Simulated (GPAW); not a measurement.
Crystal: SnTe.

```
Te Sn
1.0
     0.00000    3.15085    3.15085
     3.15085    0.00000    3.15085
     3.15085    3.15085    0.00000
Te Sn
1 1
Direct
  0.50000 0.50000 0.50000
  0.00000 0.00000 0.00000
```

```yaml
Program: GPAW 26.7.0
Task: relaxation of cell and atoms
Functional: PBEsol
Dispersion: D3(BJ)
Potentials_or_basis: PAW data sets generated in the run's folder for this functional
Cutoff: 600 eV
Basis: pw
k_mesh: 7 × 7 × 7
Occupations: fermi-dirac, width 0.05 eV
Spin: no spin polarisation
```

At the start: pressure -2.6 GPa; volume 31.28 Å³/atom.

Problem. Where does the relaxation end?

Solution. Over 4 steps the energy falls by 15.0 meV/atom and the volume is 29.55 Å³/atom (-5.5 %); space group Fm-3m (No. 225, to 0.05 Å).

The path:
```csv
step,energy change (eV),largest force (eV/Å),pressure (GPa),volume (Å³)
1,0.0000,0.0000,-2.64,62.56
2,-0.0103,0.0000,-2.19,61.88
3,-0.0299,0.0000,0.20,58.86
4,-0.0300,0.0000,-0.01,59.09
```

Final structure:
```yaml
crystal:
  lattice:
    - [0.00000, 3.09147, 3.09147]
    - [3.09147, 0.00000, 3.09147]
    - [3.09147, 3.09147, 0.00000]
  atoms:
    - { symbol: Te, position: [0.50000, 0.50000, 0.50000] }
    - { symbol: Sn, position: [0.00000, 0.00000, 0.00000] }
```

Caveat: the real-space grid changes only in steps as the cell moves.

The PBEsol+D3(BJ) cell relaxation behind this (2 atoms in its input) needed 51 s on one thread of Arm Neoverse V2. The host was shared, so the time is rough.
